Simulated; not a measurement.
**Band table of CuTe**

```
CELL_PARAMETERS angstrom
3.10000 0.00000 0.00000
0.00000 4.02000 0.00000
0.00000 0.00000 6.86000
ATOMIC_POSITIONS crystal
Cu 0.00000 0.50000 0.44900
Cu 0.50000 0.00000 0.55100
Te 0.00000 0.00000 0.22300
Te 0.50000 0.50000 0.77700
```

Atoms are numbered in the order listed.

The cell comes from COD entry 9011846, which wasn't checked; take it as a given geometry.

Spin–orbit coupling is left out, though it moves levels of the heavy atoms by tenths of an eV or more.

The calculation used DFT, PBE, all-electron LAPW, scalar-relativistic.

Numerical set-up: a Γ-centred 11×8×5 k mesh, Fermi–Dirac smearing of 0.05 eV, basis error target 1 meV/atom, no spin polarisation.

Path points, in fractions of the reciprocal vectors: Γ (0.000, 0.000, 0.000), X (0.500, 0.000, 0.000), S (0.500, 0.500, 0.000), Y (0.000, 0.500, 0.000), Z (0.000, 0.000, 0.500), U (0.500, 0.000, 0.500), R (0.500, 0.500, 0.500), T (0.000, 0.500, 0.500). Levels in eV from the Fermi level; bands 27 to 50, counted from the lowest band of the run. The gap is zero.

```
# k(1/Å) point b27 b28 b29 b30 b31 b32 b33 b34 b35 b36 b37 b38 b39 b40 b41 b42 b43 b44 b45 b46 b47 b48 b49 b50
0.000 Γ -13.51 -12.41 -6.93 -4.46 -4.41 -3.52 -3.51 -3.36 -3.16 -3.06 -2.72 -2.54 -2.45 -2.01 -1.00 0.26 1.66 1.92 2.46 3.44 3.76 4.91 7.28 7.73
0.072 - -13.49 -12.39 -6.91 -4.45 -4.41 -3.51 -3.51 -3.36 -3.16 -3.07 -2.72 -2.53 -2.49 -1.97 -0.98 0.27 1.68 1.72 2.48 3.21 3.78 4.97 7.39 7.86
0.145 - -13.44 -12.34 -6.86 -4.44 -4.39 -3.50 -3.50 -3.37 -3.18 -3.08 -2.73 -2.57 -2.51 -1.87 -0.93 0.30 1.22 1.71 2.52 2.66 3.86 5.09 7.53 8.09
0.217 - -13.35 -12.26 -6.77 -4.42 -4.36 -3.50 -3.47 -3.38 -3.22 -3.08 -2.74 -2.68 -2.49 -1.74 -0.84 0.34 0.56 1.69 2.05 2.58 3.98 5.21 7.24 7.64
0.290 - -13.22 -12.15 -6.64 -4.39 -4.33 -3.50 -3.45 -3.41 -3.31 -3.05 -2.79 -2.75 -2.45 -1.59 -0.74 -0.14 0.39 1.12 1.97 2.66 4.16 5.34 6.41 7.77
0.362 - -13.06 -12.01 -6.48 -4.36 -4.28 -3.49 -3.48 -3.42 -3.42 -3.01 -2.90 -2.77 -2.42 -1.42 -0.87 -0.55 0.39 0.46 2.09 2.77 4.38 5.47 5.61 7.92
0.434 - -12.87 -11.85 -6.29 -4.34 -4.23 -3.60 -3.57 -3.48 -3.39 -3.00 -2.97 -2.78 -2.39 -1.46 -1.24 -0.43 -0.30 0.53 2.25 2.88 4.64 4.87 5.60 8.11
0.507 - -12.65 -11.66 -6.07 -4.35 -4.18 -3.82 -3.77 -3.46 -3.38 -3.09 -2.92 -2.79 -2.36 -1.91 -1.04 -0.91 -0.29 0.61 2.44 3.00 4.23 4.94 5.72 8.32
0.579 - -12.40 -11.46 -5.83 -4.47 -4.12 -4.05 -4.04 -3.44 -3.40 -3.15 -2.87 -2.78 -2.33 -2.19 -1.39 -0.83 -0.18 0.69 2.65 3.03 3.82 5.28 5.80 8.53
0.651 - -12.13 -11.26 -5.59 -4.82 -4.37 -4.15 -4.06 -3.44 -3.42 -3.18 -2.82 -2.76 -2.35 -2.32 -1.73 -0.60 -0.16 0.75 2.87 2.88 3.79 5.65 5.82 8.16
0.724 - -11.84 -11.07 -5.37 -5.25 -4.72 -4.18 -4.01 -3.51 -3.39 -3.19 -2.78 -2.73 -2.43 -2.32 -1.91 -0.36 -0.25 0.79 2.71 3.11 3.98 5.75 6.04 7.75
0.796 - -11.55 -10.91 -5.63 -5.34 -4.89 -4.21 -3.95 -3.58 -3.36 -3.21 -2.74 -2.70 -2.47 -2.36 -1.94 -0.48 -0.12 0.79 2.70 3.31 4.26 5.63 6.46 7.24
0.869 - -11.28 -10.80 -5.91 -5.61 -4.76 -4.26 -3.90 -3.65 -3.32 -3.22 -2.70 -2.66 -2.50 -2.41 -1.85 -0.78 0.11 0.75 2.83 3.42 4.59 5.53 6.73 6.85
0.941 - -11.04 -10.79 -6.05 -5.88 -4.59 -4.33 -3.84 -3.72 -3.29 -3.24 -2.67 -2.65 -2.50 -2.46 -1.67 -1.12 0.33 0.66 3.03 3.39 4.95 5.46 6.35 6.58
1.013 X -10.87 -10.87 -6.04 -6.04 -4.44 -4.44 -3.78 -3.78 -3.26 -3.26 -2.65 -2.65 -2.49 -2.49 -1.42 -1.42 0.51 0.51 3.24 3.24 5.28 5.28 6.30 6.30
1.069 - -10.87 -10.87 -6.04 -6.04 -4.44 -4.44 -3.78 -3.78 -3.26 -3.26 -2.65 -2.65 -2.49 -2.49 -1.42 -1.42 0.45 0.45 3.24 3.24 5.35 5.35 6.10 6.10
1.125 - -10.85 -10.85 -6.03 -6.03 -4.43 -4.43 -3.77 -3.77 -3.27 -3.27 -2.66 -2.66 -2.49 -2.49 -1.42 -1.42 0.29 0.29 3.23 3.23 5.44 5.44 5.85 5.85
1.181 - -10.82 -10.82 -6.02 -6.02 -4.41 -4.41 -3.75 -3.75 -3.27 -3.27 -2.68 -2.68 -2.49 -2.49 -1.43 -1.43 0.05 0.05 3.20 3.20 5.14 5.14 6.08 6.08
1.237 - -10.79 -10.79 -6.02 -6.02 -4.38 -4.38 -3.73 -3.73 -3.27 -3.27 -2.70 -2.70 -2.49 -2.49 -1.43 -1.43 -0.24 -0.24 3.15 3.15 4.74 4.74 6.52 6.52
1.293 - -10.74 -10.74 -6.01 -6.01 -4.35 -4.35 -3.70 -3.70 -3.28 -3.28 -2.73 -2.73 -2.49 -2.49 -1.44 -1.44 -0.53 -0.53 3.07 3.07 4.34 4.34 7.01 7.01
1.348 - -10.69 -10.69 -6.01 -6.01 -4.31 -4.31 -3.67 -3.67 -3.28 -3.28 -2.76 -2.76 -2.49 -2.49 -1.46 -1.46 -0.81 -0.81 2.97 2.97 3.96 3.96 7.29 7.29
1.404 - -10.64 -10.64 -6.01 -6.01 -4.26 -4.26 -3.65 -3.65 -3.27 -3.27 -2.79 -2.79 -2.49 -2.49 -1.48 -1.48 -1.07 -1.07 2.85 2.85 3.62 3.62 7.33 7.33
1.460 - -10.58 -10.58 -6.01 -6.01 -4.21 -4.21 -3.62 -3.62 -3.28 -3.28 -2.82 -2.82 -2.48 -2.48 -1.51 -1.51 -1.30 -1.30 2.71 2.71 3.32 3.32 7.39 7.39
1.516 - -10.52 -10.52 -6.02 -6.02 -4.15 -4.15 -3.60 -3.60 -3.29 -3.29 -2.86 -2.86 -2.46 -2.46 -1.57 -1.57 -1.46 -1.46 2.57 2.57 3.06 3.06 7.49 7.49
1.572 - -10.47 -10.47 -6.03 -6.03 -4.09 -4.09 -3.59 -3.59 -3.30 -3.30 -2.90 -2.90 -2.43 -2.43 -1.67 -1.67 -1.56 -1.56 2.44 2.44 2.84 2.84 7.65 7.65
1.627 - -10.43 -10.43 -6.05 -6.05 -4.02 -4.02 -3.59 -3.59 -3.31 -3.31 -2.96 -2.96 -2.38 -2.38 -1.76 -1.76 -1.62 -1.62 2.32 2.32 2.68 2.68 7.83 7.83
1.683 - -10.39 -10.39 -6.06 -6.06 -3.95 -3.95 -3.61 -3.61 -3.30 -3.30 -3.02 -3.02 -2.32 -2.32 -1.82 -1.82 -1.68 -1.68 2.23 2.23 2.56 2.56 8.04 8.04
1.739 - -10.37 -10.37 -6.07 -6.07 -3.89 -3.89 -3.65 -3.65 -3.28 -3.28 -3.08 -3.08 -2.27 -2.27 -1.85 -1.85 -1.74 -1.74 2.18 2.18 2.49 2.49 8.24 8.24
1.795 S -10.36 -10.36 -6.08 -6.08 -3.87 -3.87 -3.66 -3.66 -3.26 -3.26 -3.10 -3.10 -2.25 -2.25 -1.85 -1.85 -1.76 -1.76 2.16 2.16 2.46 2.46 8.33 8.33
1.867 - -10.41 -10.41 -6.01 -6.01 -3.87 -3.87 -3.67 -3.67 -3.27 -3.27 -3.10 -3.10 -2.28 -2.28 -1.91 -1.91 -1.70 -1.70 2.19 2.19 2.56 2.56 8.22 8.22
1.940 - -10.55 -10.55 -5.84 -5.84 -3.89 -3.89 -3.68 -3.68 -3.31 -3.31 -3.11 -3.11 -2.37 -2.37 -1.95 -1.95 -1.65 -1.65 2.34 2.34 2.82 2.82 7.99 7.99
2.012 - -10.75 -10.75 -5.61 -5.61 -3.92 -3.92 -3.71 -3.71 -3.34 -3.34 -3.11 -3.11 -2.49 -2.49 -1.92 -1.92 -1.66 -1.66 2.62 2.62 3.16 3.16 7.75 7.75
2.084 - -10.99 -10.99 -5.40 -5.40 -3.96 -3.96 -3.73 -3.73 -3.34 -3.34 -3.12 -3.12 -2.57 -2.57 -1.85 -1.85 -1.69 -1.69 3.02 3.02 3.54 3.54 7.55 7.55
2.157 - -11.24 -11.24 -5.29 -5.29 -4.01 -4.01 -3.72 -3.72 -3.34 -3.34 -3.12 -3.12 -2.61 -2.61 -1.83 -1.83 -1.61 -1.61 3.50 3.50 3.95 3.95 7.42 7.42
2.229 - -11.48 -11.48 -5.29 -5.29 -4.08 -4.08 -3.67 -3.67 -3.33 -3.33 -3.10 -3.10 -2.60 -2.60 -1.91 -1.91 -1.34 -1.34 3.97 3.97 4.39 4.39 7.36 7.36
2.302 - -11.71 -11.71 -5.37 -5.37 -4.18 -4.18 -3.61 -3.61 -3.34 -3.34 -3.08 -3.08 -2.55 -2.55 -2.00 -2.00 -0.91 -0.91 4.29 4.29 4.94 4.94 7.28 7.28
2.374 - -11.92 -11.92 -5.50 -5.50 -4.30 -4.30 -3.54 -3.54 -3.37 -3.37 -3.06 -3.06 -2.49 -2.49 -2.09 -2.09 -0.35 -0.35 4.44 4.44 5.55 5.55 7.20 7.20
2.446 - -12.10 -12.10 -5.63 -5.63 -4.41 -4.41 -3.49 -3.49 -3.38 -3.38 -3.04 -3.04 -2.45 -2.45 -2.18 -2.18 0.32 0.32 4.50 4.50 6.07 6.07 7.27 7.27
2.519 - -12.25 -12.25 -5.75 -5.75 -4.50 -4.50 -3.46 -3.46 -3.38 -3.38 -3.02 -3.02 -2.43 -2.43 -2.25 -2.25 1.04 1.04 4.50 4.50 6.27 6.27 7.71 7.71
2.591 - -12.37 -12.37 -5.86 -5.86 -4.59 -4.59 -3.47 -3.47 -3.34 -3.34 -3.01 -3.01 -2.42 -2.42 -2.31 -2.31 1.78 1.78 4.48 4.48 6.27 6.27 8.39 8.39
2.664 - -12.45 -12.45 -5.93 -5.93 -4.65 -4.65 -3.48 -3.48 -3.31 -3.31 -2.99 -2.99 -2.43 -2.43 -2.34 -2.34 2.45 2.45 4.46 4.46 6.22 6.22 8.93 8.93
2.736 - -12.51 -12.51 -5.98 -5.98 -4.69 -4.69 -3.49 -3.49 -3.29 -3.29 -2.98 -2.98 -2.46 -2.46 -2.34 -2.34 2.96 2.96 4.44 4.44 6.18 6.18 8.65 8.65
2.808 Y -12.52 -12.52 -6.00 -6.00 -4.70 -4.70 -3.50 -3.50 -3.28 -3.28 -2.97 -2.97 -2.47 -2.47 -2.34 -2.34 3.16 3.16 4.43 4.43 6.17 6.17 8.45 8.45
2.864 - -12.60 -12.46 -6.02 -5.95 -4.87 -4.54 -3.53 -3.46 -3.33 -3.23 -2.97 -2.94 -2.52 -2.42 -2.41 -2.28 3.07 3.24 4.32 4.46 6.13 6.33 8.37 8.51
2.920 - -12.69 -12.40 -6.04 -5.87 -5.01 -4.40 -3.55 -3.41 -3.37 -3.18 -2.94 -2.86 -2.57 -2.47 -2.38 -2.20 2.97 3.30 4.16 4.40 6.21 6.56 8.27 8.55
2.976 - -12.79 -12.36 -6.06 -5.74 -5.11 -4.30 -3.57 -3.41 -3.36 -3.12 -2.91 -2.72 -2.62 -2.53 -2.33 -2.12 2.86 3.35 3.98 4.25 6.39 6.83 8.15 8.55
3.032 - -12.89 -12.34 -6.13 -5.59 -5.14 -4.24 -3.57 -3.44 -3.31 -3.06 -2.86 -2.68 -2.59 -2.53 -2.29 -2.01 2.74 3.39 3.81 4.07 6.62 7.08 7.88 8.32
3.087 - -12.99 -12.33 -6.22 -5.39 -5.11 -4.21 -3.56 -3.47 -3.26 -3.00 -2.81 -2.73 -2.65 -2.30 -2.25 -1.89 2.62 3.42 3.65 3.86 6.85 6.98 7.59 8.19
3.143 - -13.08 -12.33 -6.34 -5.17 -5.04 -4.20 -3.54 -3.49 -3.22 -2.95 -2.78 -2.76 -2.71 -2.21 -2.04 -1.73 2.50 3.44 3.50 3.64 6.35 6.95 7.67 8.25
3.199 - -13.17 -12.33 -6.46 -4.93 -4.92 -4.20 -3.51 -3.50 -3.19 -2.90 -2.84 -2.77 -2.71 -2.17 -1.78 -1.54 2.38 3.37 3.41 3.45 5.69 6.79 7.68 8.29
3.255 - -13.26 -12.34 -6.58 -4.82 -4.70 -4.17 -3.51 -3.46 -3.17 -2.89 -2.85 -2.82 -2.67 -2.14 -1.53 -1.31 2.27 3.18 3.26 3.45 5.07 6.43 7.64 8.47
3.311 - -13.33 -12.36 -6.68 -4.71 -4.54 -4.08 -3.51 -3.40 -3.15 -2.93 -2.86 -2.81 -2.63 -2.10 -1.31 -1.05 2.17 2.92 3.14 3.46 4.54 6.02 7.58 8.62
3.367 - -13.39 -12.37 -6.77 -4.61 -4.47 -3.92 -3.51 -3.34 -3.15 -2.98 -2.86 -2.78 -2.60 -2.07 -1.14 -0.75 2.09 2.64 3.01 3.45 4.14 5.64 7.52 8.45
3.422 - -13.44 -12.39 -6.84 -4.53 -4.46 -3.76 -3.51 -3.30 -3.15 -3.01 -2.79 -2.75 -2.57 -2.05 -1.03 -0.44 2.01 2.34 2.83 3.45 3.90 5.32 7.46 8.16
3.478 - -13.48 -12.40 -6.89 -4.47 -4.46 -3.64 -3.51 -3.31 -3.16 -3.04 -2.73 -2.65 -2.55 -2.03 -0.99 -0.12 1.96 2.04 2.65 3.45 3.79 5.10 7.39 7.91
3.534 - -13.50 -12.41 -6.92 -4.46 -4.43 -3.55 -3.51 -3.34 -3.16 -3.06 -2.72 -2.54 -2.51 -2.01 -0.99 0.15 1.78 1.93 2.51 3.45 3.76 4.96 7.31 7.77
3.590 Γ -13.51 -12.41 -6.93 -4.46 -4.41 -3.52 -3.51 -3.36 -3.16 -3.06 -2.72 -2.54 -2.45 -2.01 -1.00 0.26 1.66 1.92 2.46 3.44 3.76 4.91 7.28 7.73
3.623 - -13.51 -12.41 -6.92 -4.46 -4.41 -3.51 -3.51 -3.37 -3.16 -3.06 -2.72 -2.54 -2.45 -2.01 -1.02 0.25 1.69 1.92 2.47 3.44 3.77 4.89 7.30 7.74
3.655 - -13.50 -12.43 -6.90 -4.48 -4.42 -3.51 -3.51 -3.38 -3.14 -3.06 -2.72 -2.54 -2.44 -2.01 -1.08 0.22 1.75 1.93 2.48 3.42 3.82 4.84 7.34 7.80
3.688 - -13.49 -12.45 -6.85 -4.50 -4.43 -3.51 -3.49 -3.41 -3.12 -3.07 -2.72 -2.54 -2.43 -2.01 -1.17 0.18 1.84 1.95 2.51 3.40 3.89 4.75 7.39 7.91
3.721 - -13.47 -12.48 -6.79 -4.53 -4.44 -3.51 -3.48 -3.43 -3.09 -3.07 -2.72 -2.54 -2.42 -2.01 -1.28 0.12 1.94 1.97 2.56 3.37 3.99 4.66 7.44 8.05
3.753 - -13.45 -12.52 -6.71 -4.57 -4.45 -3.51 -3.46 -3.46 -3.07 -3.06 -2.72 -2.54 -2.40 -2.01 -1.40 0.05 1.99 2.05 2.62 3.32 4.11 4.56 7.48 8.20
3.786 - -13.42 -12.56 -6.62 -4.62 -4.46 -3.51 -3.49 -3.44 -3.07 -3.02 -2.72 -2.54 -2.39 -2.01 -1.52 -0.03 2.02 2.15 2.71 3.28 4.24 4.47 7.51 8.28
3.819 - -13.39 -12.61 -6.52 -4.69 -4.47 -3.52 -3.51 -3.42 -3.07 -2.99 -2.72 -2.54 -2.36 -2.01 -1.65 -0.11 2.06 2.23 2.80 3.22 4.39 4.41 7.54 8.29
3.852 - -13.35 -12.66 -6.40 -4.76 -4.48 -3.54 -3.51 -3.40 -3.07 -2.96 -2.72 -2.54 -2.34 -2.01 -1.77 -0.19 2.10 2.29 2.89 3.17 4.37 4.54 7.56 8.26
3.884 - -13.32 -12.71 -6.28 -4.85 -4.49 -3.56 -3.51 -3.38 -3.07 -2.92 -2.72 -2.54 -2.32 -2.01 -1.88 -0.26 2.14 2.35 2.96 3.11 4.37 4.69 7.59 8.21
3.917 - -13.28 -12.77 -6.15 -4.95 -4.50 -3.58 -3.51 -3.37 -3.07 -2.89 -2.72 -2.54 -2.30 -2.01 -1.97 -0.33 2.18 2.40 3.01 3.06 4.41 4.83 7.62 8.14
3.950 - -13.23 -12.82 -6.03 -5.05 -4.51 -3.59 -3.51 -3.36 -3.07 -2.86 -2.72 -2.54 -2.28 -2.05 -2.01 -0.38 2.21 2.44 3.01 3.02 4.48 4.95 7.64 7.99
3.982 - -13.19 -12.87 -5.91 -5.15 -4.52 -3.60 -3.51 -3.35 -3.07 -2.84 -2.72 -2.54 -2.26 -2.12 -2.01 -0.42 2.24 2.47 2.97 3.02 4.55 5.05 7.66 7.84
4.015 - -13.16 -12.91 -5.81 -5.24 -4.52 -3.61 -3.51 -3.34 -3.07 -2.82 -2.72 -2.54 -2.25 -2.15 -2.01 -0.45 2.26 2.49 2.94 3.02 4.60 5.12 7.67 7.73
4.048 Z -13.15 -12.92 -5.77 -5.28 -4.52 -3.61 -3.51 -3.34 -3.07 -2.82 -2.72 -2.54 -2.25 -2.17 -2.01 -0.46 2.27 2.50 2.94 3.01 4.62 5.14 7.68 7.69
4.120 - -13.13 -12.90 -5.76 -5.27 -4.51 -3.61 -3.51 -3.34 -3.09 -2.81 -2.72 -2.53 -2.32 -2.16 -1.92 -0.45 2.08 2.52 2.67 3.08 4.62 5.16 7.69 7.94
4.193 - -13.08 -12.85 -5.71 -5.24 -4.49 -3.59 -3.51 -3.33 -3.13 -2.80 -2.73 -2.51 -2.45 -2.13 -1.77 -0.42 1.60 2.12 2.57 3.16 4.62 5.23 7.73 8.58
4.265 - -12.99 -12.77 -5.63 -5.20 -4.46 -3.58 -3.50 -3.32 -3.21 -2.78 -2.74 -2.59 -2.49 -2.08 -1.60 -0.37 0.96 1.42 2.64 3.27 4.61 5.34 7.75 8.23
4.337 - -12.87 -12.65 -5.52 -5.15 -4.42 -3.57 -3.50 -3.31 -3.31 -2.76 -2.75 -2.71 -2.46 -2.00 -1.41 -0.30 0.26 0.69 2.74 3.42 4.57 5.49 7.29 8.01
4.410 - -12.71 -12.50 -5.39 -5.09 -4.36 -3.57 -3.50 -3.45 -3.31 -2.83 -2.77 -2.73 -2.42 -1.92 -1.21 -0.43 -0.22 -0.01 2.87 3.61 4.49 5.67 6.49 8.12
4.482 - -12.52 -12.32 -5.23 -5.04 -4.30 -3.64 -3.63 -3.49 -3.31 -2.94 -2.79 -2.71 -2.39 -1.82 -1.03 -1.00 -0.62 -0.11 3.02 3.83 4.36 5.67 5.88 8.29
4.554 - -12.31 -12.12 -5.07 -5.00 -4.23 -3.91 -3.76 -3.48 -3.33 -3.02 -2.80 -2.69 -2.36 -1.81 -1.38 -1.11 -0.78 0.00 3.21 4.03 4.19 4.86 6.10 8.41
4.627 - -12.07 -11.89 -5.00 -4.91 -4.26 -4.17 -3.98 -3.46 -3.37 -3.08 -2.79 -2.67 -2.34 -2.02 -1.42 -1.34 -0.55 0.12 3.42 3.80 4.11 4.41 6.32 8.23
4.699 - -11.82 -11.65 -5.11 -4.79 -4.64 -4.21 -4.10 -3.43 -3.43 -3.12 -2.77 -2.66 -2.33 -2.19 -1.56 -1.16 -0.32 0.25 3.33 3.42 3.74 4.73 6.49 7.82
4.772 - -11.56 -11.41 -5.36 -5.14 -4.59 -4.33 -4.03 -3.50 -3.40 -3.14 -2.74 -2.65 -2.33 -2.29 -1.54 -0.95 -0.09 0.37 2.69 2.99 4.01 5.07 6.58 7.40
4.844 - -11.31 -11.19 -5.70 -5.56 -4.49 -4.36 -3.97 -3.58 -3.37 -3.17 -2.70 -2.64 -2.35 -2.34 -1.40 -0.73 0.12 0.47 2.11 2.55 4.33 5.42 6.57 7.03
4.916 - -11.09 -11.00 -6.00 -5.91 -4.42 -4.36 -3.91 -3.65 -3.33 -3.19 -2.67 -2.63 -2.37 -2.36 -1.18 -0.56 0.30 0.54 1.67 2.13 4.69 5.69 6.49 6.74
4.989 - -10.93 -10.88 -6.20 -6.16 -4.37 -4.35 -3.85 -3.72 -3.29 -3.22 -2.64 -2.62 -2.38 -2.37 -0.91 -0.52 0.44 0.56 1.45 1.76 5.08 5.72 6.43 6.54
5.061 U -10.85 -10.85 -6.26 -6.26 -4.35 -4.35 -3.78 -3.78 -3.26 -3.26 -2.63 -2.63 -2.38 -2.38 -0.66 -0.66 0.53 0.53 1.50 1.50 5.45 5.45 6.44 6.44
5.117 - -10.85 -10.85 -6.25 -6.25 -4.35 -4.35 -3.78 -3.78 -3.27 -3.27 -2.63 -2.63 -2.38 -2.38 -0.67 -0.67 0.48 0.48 1.52 1.52 5.47 5.47 6.33 6.33
5.173 - -10.83 -10.83 -6.24 -6.24 -4.33 -4.33 -3.77 -3.77 -3.30 -3.30 -2.64 -2.64 -2.39 -2.39 -0.71 -0.71 0.34 0.34 1.57 1.57 5.41 5.41 6.29 6.29
5.229 - -10.81 -10.81 -6.22 -6.22 -4.30 -4.30 -3.75 -3.75 -3.35 -3.35 -2.65 -2.65 -2.39 -2.39 -0.78 -0.78 0.15 0.15 1.66 1.66 5.19 5.19 6.52 6.52
5.284 - -10.77 -10.77 -6.19 -6.19 -4.27 -4.27 -3.73 -3.73 -3.41 -3.41 -2.67 -2.67 -2.40 -2.40 -0.88 -0.88 -0.07 -0.07 1.77 1.77 4.91 4.91 6.91 6.91
5.340 - -10.73 -10.73 -6.16 -6.16 -4.22 -4.22 -3.71 -3.71 -3.47 -3.47 -2.69 -2.69 -2.41 -2.41 -1.01 -1.01 -0.29 -0.29 1.91 1.91 4.64 4.64 7.28 7.28
5.396 - -10.68 -10.68 -6.12 -6.12 -4.16 -4.16 -3.72 -3.72 -3.51 -3.51 -2.73 -2.73 -2.43 -2.43 -1.15 -1.15 -0.51 -0.51 2.07 2.07 4.40 4.40 7.20 7.20
5.452 - -10.63 -10.63 -6.08 -6.08 -4.10 -4.10 -3.76 -3.76 -3.51 -3.51 -2.77 -2.77 -2.45 -2.45 -1.30 -1.30 -0.71 -0.71 2.25 2.25 4.20 4.20 6.89 6.89
5.508 - -10.57 -10.57 -6.05 -6.05 -4.05 -4.05 -3.82 -3.82 -3.47 -3.47 -2.82 -2.82 -2.47 -2.47 -1.45 -1.45 -0.91 -0.91 2.45 2.45 4.05 4.05 6.58 6.58
5.564 - -10.52 -10.52 -6.01 -6.01 -4.03 -4.03 -3.85 -3.85 -3.42 -3.42 -2.88 -2.88 -2.49 -2.49 -1.58 -1.58 -1.10 -1.10 2.67 2.67 3.95 3.95 6.29 6.29
5.619 - -10.47 -10.47 -5.99 -5.99 -4.07 -4.07 -3.81 -3.81 -3.36 -3.36 -2.95 -2.95 -2.49 -2.49 -1.70 -1.70 -1.27 -1.27 2.88 2.88 3.87 3.87 6.03 6.03
5.675 - -10.42 -10.42 -5.96 -5.96 -4.12 -4.12 -3.74 -3.74 -3.32 -3.32 -3.02 -3.02 -2.48 -2.48 -1.81 -1.81 -1.41 -1.41 3.10 3.10 3.83 3.83 5.82 5.82
5.731 - -10.39 -10.39 -5.95 -5.95 -4.17 -4.17 -3.66 -3.66 -3.30 -3.30 -3.08 -3.08 -2.43 -2.43 -1.93 -1.93 -1.51 -1.51 3.29 3.29 3.80 3.80 5.66 5.66
5.787 - -10.37 -10.37 -5.94 -5.94 -4.20 -4.20 -3.59 -3.59 -3.31 -3.31 -3.10 -3.10 -2.37 -2.37 -2.04 -2.04 -1.57 -1.57 3.44 3.44 3.77 3.77 5.58 5.58
5.843 R -10.36 -10.36 -5.94 -5.94 -4.21 -4.21 -3.56 -3.56 -3.33 -3.33 -3.11 -3.11 -2.33 -2.33 -2.10 -2.10 -1.59 -1.59 3.50 3.50 3.76 3.76 5.55 5.55
5.915 - -10.41 -10.41 -5.87 -5.87 -4.24 -4.24 -3.56 -3.56 -3.33 -3.33 -3.11 -3.11 -2.39 -2.39 -2.07 -2.07 -1.52 -1.52 3.41 3.41 3.80 3.80 5.37 5.37
5.987 - -10.55 -10.55 -5.70 -5.70 -4.33 -4.33 -3.54 -3.54 -3.34 -3.34 -3.13 -3.13 -2.51 -2.51 -2.03 -2.03 -1.36 -1.36 3.30 3.30 3.76 3.76 5.42 5.42
6.060 - -10.75 -10.75 -5.48 -5.48 -4.42 -4.42 -3.51 -3.51 -3.34 -3.34 -3.15 -3.15 -2.61 -2.61 -1.97 -1.97 -1.20 -1.20 3.28 3.28 3.58 3.58 5.74 5.74
6.132 - -10.98 -10.98 -5.34 -5.34 -4.44 -4.44 -3.47 -3.47 -3.33 -3.33 -3.15 -3.15 -2.68 -2.68 -1.90 -1.90 -1.08 -1.08 3.20 3.20 3.54 3.54 6.22 6.22
6.205 - -11.23 -11.23 -5.38 -5.38 -4.33 -4.33 -3.45 -3.45 -3.31 -3.31 -3.13 -3.13 -2.71 -2.71 -1.79 -1.79 -1.00 -1.00 2.96 2.96 3.81 3.81 6.77 6.77
6.277 - -11.47 -11.47 -5.55 -5.55 -4.16 -4.16 -3.46 -3.46 -3.28 -3.28 -3.09 -3.09 -2.69 -2.69 -1.64 -1.64 -0.92 -0.92 2.71 2.71 4.25 4.25 7.38 7.38
6.349 - -11.70 -11.70 -5.74 -5.74 -4.03 -4.03 -3.49 -3.49 -3.25 -3.25 -3.07 -3.07 -2.61 -2.61 -1.54 -1.54 -0.69 -0.69 2.48 2.48 4.81 4.81 8.02 8.02
6.422 - -11.90 -11.90 -5.93 -5.93 -3.95 -3.95 -3.52 -3.52 -3.23 -3.23 -3.07 -3.07 -2.54 -2.54 -1.55 -1.55 -0.24 -0.24 2.28 2.28 5.46 5.46 8.67 8.67
6.494 - -12.08 -12.08 -6.11 -6.11 -3.90 -3.90 -3.56 -3.56 -3.23 -3.23 -3.04 -3.04 -2.48 -2.48 -1.62 -1.62 0.38 0.38 2.12 2.12 6.19 6.19 9.29 9.29
6.567 - -12.23 -12.23 -6.26 -6.26 -3.88 -3.88 -3.59 -3.59 -3.24 -3.24 -2.99 -2.99 -2.45 -2.45 -1.71 -1.71 1.06 1.06 1.99 1.99 6.97 6.97 9.81 9.81
6.639 - -12.35 -12.35 -6.38 -6.38 -3.87 -3.87 -3.62 -3.62 -3.26 -3.26 -2.93 -2.93 -2.44 -2.44 -1.80 -1.80 1.70 1.70 1.97 1.97 7.80 7.80 9.90 9.90
6.711 - -12.44 -12.44 -6.47 -6.47 -3.88 -3.88 -3.63 -3.63 -3.27 -3.27 -2.87 -2.87 -2.45 -2.45 -1.87 -1.87 1.76 1.76 2.49 2.49 8.62 8.62 9.29 9.29
6.784 - -12.49 -12.49 -6.52 -6.52 -3.88 -3.88 -3.64 -3.64 -3.28 -3.28 -2.82 -2.82 -2.46 -2.46 -1.91 -1.91 1.73 1.73 2.98 2.98 8.70 8.70 9.48 9.48
6.856 T -12.51 -12.51 -6.54 -6.54 -3.88 -3.88 -3.65 -3.65 -3.28 -3.28 -2.81 -2.81 -2.47 -2.47 -1.93 -1.93 1.71 1.71 3.18 3.18 8.48 8.48 10.15 10.15
```

Timing: the run behind this (4 atoms in its input) took 3.1 min (wall time) on one thread of Arm Neoverse V2, with a peak memory of 0.98 GiB. The command was `dft run input.yaml --threads 1 --pin off --max-ram 4096MiB --backend cpu --events-out ev --progress --plain --runs-dir out`. The host was shared, so the time is rough. The program was a development build.
